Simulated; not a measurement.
EuP: one input, then a changed one

Structure from Materials Project entry mp-20300 (possibly hypothetical), not relaxed further. The listed cell was then made from it by scaling, straining or moving an atom.

First run: DFT, PBEsol, all-electron PAW with datasets made for the crystal, scalar-relativistic.

Command: `dft run input.yaml --threads 1 --pin off --max-ram 3072MiB --backend cpu --events-out ev --progress --plain --runs-dir out` The run took 110 s on 1 thread of Arm Neoverse V1 (shared host).

```yaml
crystal:
  lattice:
    - [0.0, 2.9580733393, 2.9580733393]
    - [2.9580733393, 0.0, 2.9580733393]
    - [2.9580733393, 2.9580733393, 0.0]
  atoms:
    - { symbol: Eu, position: [0.0, 0.0, 0.0], spin: 7.0 }
    - { symbol: P, position: [0.511710663, 0.511710663, 0.511710663] }
magnetization:
  spin_polarized: true
kpoints:
  mp_grid: { grid: [10, 10, 10] }
scf:
  occupations: { method: fermi_dirac, width: 0.05 }
hamiltonian:
  xc: pbesol
  pseudopotentials: { kind: all_electron, datasets: crystal }
output:
  forces: true
  stress: true
  eigenvalues: true
  efg: { contact_densities: true }
```

Result: converged; pressure -4.07 GPa; largest force 0.423 eV/Å; moment 6.22 μB; 12 SCF iterations.

Semilocal functionals without a Hubbard term describe localised f shells poorly; where the shell is localised, the real material differs.

Spin–orbit coupling is left out, though it moves levels of the heavy atoms by tenths of an eV or more.

The input is then changed:

```diff
@@ -7,4 +7,5 @@
     - { symbol: Eu, position: [0.0, 0.0, 0.0], spin: 7.0 }
     - { symbol: P, position: [0.511710663, 0.511710663, 0.511710663] }
+  symmetry: { detect: false }
 magnetization:
   spin_polarized: true
@@ -12,5 +13,5 @@
   mp_grid: { grid: [10, 10, 10] }
 scf:
-  occupations: { method: fermi_dirac, width: 0.05 }
+  occupations: { method: methfessel_paxton, width: 0.025 }
 hamiltonian:
   xc: pbesol
@@ -21,3 +22,5 @@
   eigenvalues: true
   efg: { contact_densities: true }
+basis:
+  xc_grid: 3
```

Question: What does the second run give?

Answer: It converged; pressure -4.06 GPa; largest force 0.426 eV/Å; moment 6.20 μB; 11 SCF iterations.

The results part of its log:

```
WARN: these bands are not tested for levels that they lack, and near the highest can lack one: the memory that the run is held to, or that of a device that it solves on, left no room for the test
4979 of the run's printed levels, from 10.70 eV on, may lie off, as they stand: their residual norms reach 0.38 eV (residual_norms_ev in the JSON report holds each one's)
SCF 1 converged in 11 iterations: F = -304264.917758 eV  dr2 = 3.89e-8
  Residual-converged pass: ⟨swp⟩=4.0  Hψ=45876  notcnv=0  max |occ|·‖R‖ = 5.3e-6 eV (tolerance 5.3e-6 eV)  dr2=3.83e-8  dr2_m=6.69e-9  dr2_onsite=5.71e-8  max |Δocc| = 5.4e-9
  greatest PAW one-centre occupation: 0.997 electrons in one spin orbital (limit 2), on the Eu atom at site 0 (counted from 0), in its partial waves of l = 0
this state was not tested for a lower state beside it, because cold or Methfessel-Paxton smearing, or corrected tetrahedra, fill the levels in a way that the test cannot read (fill_not_monotonic; see scf.lower_state_search)
SCF converged after 11 iterations
Magnetization: 6.2021 μB (14.1011 up, 7.8989 down)
Absolute magnetization: 6.7663 μB (∫|ρ↑−ρ↓|)
Spin contamination: 0.3529 ħ² per cell (⟨S²⟩ above its minimum at these occupations)
Per-site moments (μB) at R_I (Å): [(6.394522341687018, 1.1923116375721219), (-0.2380367940156792, 1.1923116375721219)]
Free energy (F): -304264.917758 eV
Harris-Foulkes:  -304264.917758 eV  (|F-HF|=3.71e-8)
Internal energy: -304264.917719 eV  (E = F + TS)
E sigma→0 (E₀):  -304264.917748 eV
Entropy (-TS):   -0.000039 eV (-0.020 meV/atom)
Past the cutoff: the bands carry plane waves up to 1.75 times it, of which those up to 1.5 times it add -0.000445 eV an atom, each by itself; the spheres take 0.000361 eV an atom off the energy for waves past 1.75 times it
By the cutoff:   a pressure is off by up to 0.007 GPa (1.2 times the spheres' own share and the shells' term, over an atom's volume, and 0.004 GPa: a bound that held against runs at twice the plane waves)
Past the cutoffs: a stress includes 0.0028 GPa for waves and charges beyond them, in addition to the slope of what the spheres take
In the spheres:  the bands' charges fall short by 4.2e-6 e at most (sound up to 1e-3)
Fermi energy:    10.618516 eV
--- Per-component energies (eV) ---
  The terms above E_closure are by the made datasets' own strengths, without shells solved beside the bands.
--- Forces (eV/Å), atoms counted from 1 ---
  atom   1  Eu     0.24573239     0.24573345     0.24573443
  atom   2  P     -0.24572125    -0.24572120    -0.24572102
  max |Σ_I F_I| component: 1.34e-5 eV/Å
--- Stress (GPa, compression-positive) ---
       -4.057250      -0.062092      -0.062098
       -0.062092      -4.057289      -0.062104
       -0.062098      -0.062104      -4.057353
  P = ⅓ Tr σ = -4.0573 GPa (-40.573 kbar)
--- PAW observables at the nuclei: V_zz in 10²¹ V/m², potentials from the cell's mean, atoms counted from 1 ---
  atom   1  Eu V_zz =    +0.149991   η = 0.0071   by run symmetry: not_imposed
            electrostatic potential = -11491.627981 V   contact ρ = 3671901.548775 e/Å³   contact ρ_s (e/Å³): all electrons +3.590031, valence +40.532816
  atom   2  P  V_zz =    +0.030343   η = 0.0001   by run symmetry: not_imposed
            electrostatic potential = -1496.236838 V   contact ρ = 15976.712879 e/Å³   contact ρ_s (e/Å³): all electrons -0.776052, valence -0.867155
--- Band table (eV; the first three rows and the last of 1008) ---
  k-point 0 ↑: bands = ["-29.9733", "-8.5169", "-8.5169", "-8.5154", "1.4338", "9.9588", "9.9588", "9.9612", "10.3205", "10.4226", "10.4235", "10.4235", "12.0724", "12.1183", "12.1183", "13.1275"]
  k-point 1 ↑: bands = ["-29.9720", "-8.5464", "-8.5196", "-8.5179", "1.5465", "9.8389", "9.9426", "9.9498", "10.3231", "10.4109", "10.4119", "10.4238", "11.4043", "11.6899", "11.7846", "13.2687"]
  k-point 2 ↑: bands = ["-29.9687", "-8.6220", "-8.5265", "-8.5248", "1.8561", "9.3443", "9.8838", "9.8945", "10.3296", "10.3842", "10.3855", "10.4248", "10.7459", "11.0627", "11.1108", "13.5952"]
  k-point 503 ↓: bands = ["-27.0982", "-6.8277", "-6.4422", "-6.4422", "2.7386", "7.6198", "9.5270", "9.5270", "14.2264", "14.7214", "14.7214", "14.8786", "14.8787", "15.0339", "15.0496", "16.3640"]
```
